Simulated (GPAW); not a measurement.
The system is NdSb.

```
Nd Sb
1.0
     0.00000    3.16900    3.16900
     3.16900    0.00000    3.16900
     3.16900    3.16900    0.00000
Nd Sb
1 1
Cartesian
  0.0000 0.0000 0.0000
  3.1690 3.1690 3.1690
```

- Program: GPAW 26.7.0
- Task: relaxation of cell and atoms
- Functional: PBE
- Potentials or basis: GPAW PAW data sets (gpaw-data 1.2.1)
- Cutoff: 800 eV
- Basis: pw
- k mesh: 7 × 7 × 7
- Occupations: fermi-dirac, width 0.05 eV
- Spin: collinear spin, ferromagnetic start
- Starting moments: [3.0, 0.0] μB

At the start: pressure 1.7 GPa; volume 31.82 Å³/atom.

Question: Where does the relaxation end?

Answer: Over 3 steps the energy falls by 5.3 meV/atom and the volume is 32.98 Å³/atom (+3.6 %); space group Fm-3m (No. 225, to 0.05 Å); moment 3.11 μB per cell.

Step by step:
| step | energy change (eV) | largest force (eV/Å) | pressure (GPa) | volume (Å³) |
| --- | --- | --- | --- | --- |
| 1 | 0.0000 | 0.0000 | 1.72 | 63.65 |
| 2 | -0.0041 | 0.0000 | 1.36 | 64.12 |
| 3 | -0.0106 | 0.0000 | 0.04 | 65.96 |

Final structure:
```
Nd Sb
1.0
     0.00000    3.20683    3.20683
     3.20683    0.00000    3.20683
     3.20683    3.20683    0.00000
Nd Sb
1 1
Direct
  0.00000 0.00000 0.00000
  0.50000 0.50000 0.50000
```

Caveat: one-centre terms of the f shell are cut off; the magnetic or orbital state may not be the lowest; each step starts from the last one's moments, so a moment once lost doesn't come back; the real-space grid changes only in steps as the cell moves; without U or exact exchange the f levels are misplaced, which can close gaps and shift moments and volumes.

Cost: the PBE cell relaxation behind this (2 atoms in its input) took 7 min of wall time on one thread of Arm Neoverse V1. The host was shared with other jobs.
